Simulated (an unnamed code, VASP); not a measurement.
Two plane-wave programs on BP

```
P B
1.0
     3.22020    0.00000    0.00000
    -1.61010    2.78877    0.00000
     0.00000    0.00000    5.29007
P B
2 2
Direct
  0.33333 0.66667 0.37459
  0.66667 0.33333 0.87459
  0.33333 0.66667 0.00041
  0.66667 0.33333 0.50041
```

Change from the starting cell: strain = 0.01.

Alike in both runs: task single point; functional PBE; k mesh 7 × 7 × 4; occupations fermi-dirac, width 0.05 eV; no spin polarisation.

|  | VASP | unnamed code |
| --- | --- | --- |
| version | VASP 6.6.1 | unnamed code |
| potentials or method | VASP PAW PBE potentials, release 64 (P, B) | unnamed-code PAW |
| plane-wave cutoff (eV) | 520 | 420 |
| valence electrons in the cell | 16 | 16 |

The unnamed code gave:

```
gap on the k mesh at the Fermi level (eV)       : 1.22
least direct gap on the mesh (eV)               : 2.66
pressure (GPa)                                  : -1.5
largest component of the traceless stress (GPa) : 2.66
rms of the force components (eV/Å)              : 0.048
```

Question: Estimate VASP's values.

Answer: gap on the k mesh at the Fermi level (eV): 1.22; least direct gap on the mesh (eV): 2.65; pressure (GPa): -1.7; largest component of the traceless stress (GPa): 2.65; rms of the force components (eV/Å): 0.048.

Atom by atom the forces differ by 0.000 eV/Å (rms over components). With one functional, cell and mesh, what is left measures potentials, basis and numerics.

Caveats: an odd mesh through Γ misses points on the zone boundary, where band edges often lie (VASP); odd divisions of the mesh miss points on the zone boundary, where band edges often lie, so the gap on the mesh can be too wide (unnamed code).

Cost of the runs:

- unnamed code: 1.3 s of wall time on 2 threads of an Arm Neoverse V1, started by `dft run input.yaml --threads 2 --pin off --max-ram 5632MiB --backend cpu --events-out ev --progress --plain --runs-dir out`.

Each time is that of a single run on a shared host, so it is rough. A run may also have computed things that aren't shown. The unnamed code was a development build. These times show the scale of the cost.
